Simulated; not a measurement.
**How far is PAW off for MgRh?**

```xyz
2
Lattice="3.1631 0.0000 0.0000 0.0000 3.1631 0.0000 0.0000 0.0000 2.9752" Properties=species:S:1:pos:R:3 pbc="T T T"
Mg    0.0000    0.0000    0.0000
Rh    1.5816    1.5816    1.4876
```

Atoms are numbered in the order listed.

The conventional cell has a = 3.163 Å, b = 3.163 Å, c = 2.975 Å, α = 90.00°, β = 90.00°, γ = 90.00°. Mg (atom 1) is surrounded by 8 Rh at 2.69 Å and 2 Mg at 2.98 Å. Around Rh (atom 2) lie 8 Mg at 2.69 Å and 2 Rh at 2.98 Å.

The cell is COD entry 1539836, as deposited and not checked against the literature; nothing was relaxed. The listed cell was then made from it by scaling, straining or moving an atom.

Spin polarisation is left out, and whether a magnetic state lies lower isn't shown here.

All numbers are computed: DFT, PBE, PAW with the program's default frozen-core files, scalar-relativistic; DFT, PBE, all-electron LAPW, scalar-relativistic.

For PAW: a Γ-centred 13×13×13 k mesh, Fermi–Dirac smearing of 0.05 eV, cutoff 420 eV, no spin polarisation. LAPW targets a basis error of 0.5 meV/atom. The runs share mesh, smearing and spin set-up. Plane-wave (PAW) pressures include the program's estimate of the Pulay term.

Stress and pressure are positive in compression.

The change that made this cell: z strained by -4 % at fixed volume.

PAW results:

| quantity | PAW |
| --- | --- |
| pressure (GPa) | 2.98 |
| stress xx (GPa) | 0.91 |
| stress zz (GPa) | 7.11 |

Question: What does full-potential LAPW give for the same quantities?

Answer: 
```json
{"quantity": "pressure (GPa)", "LAPW": "2.95"}
{"quantity": "stress xx (GPa)", "LAPW": "0.89"}
{"quantity": "stress zz (GPa)", "LAPW": "7.07"}
```

Timing: of two timed runs behind this (inputs of 2 atoms), the shorter needed 4.6 s of wall time and the longer 32 s, on one thread (processor not recorded). The program was a development build.
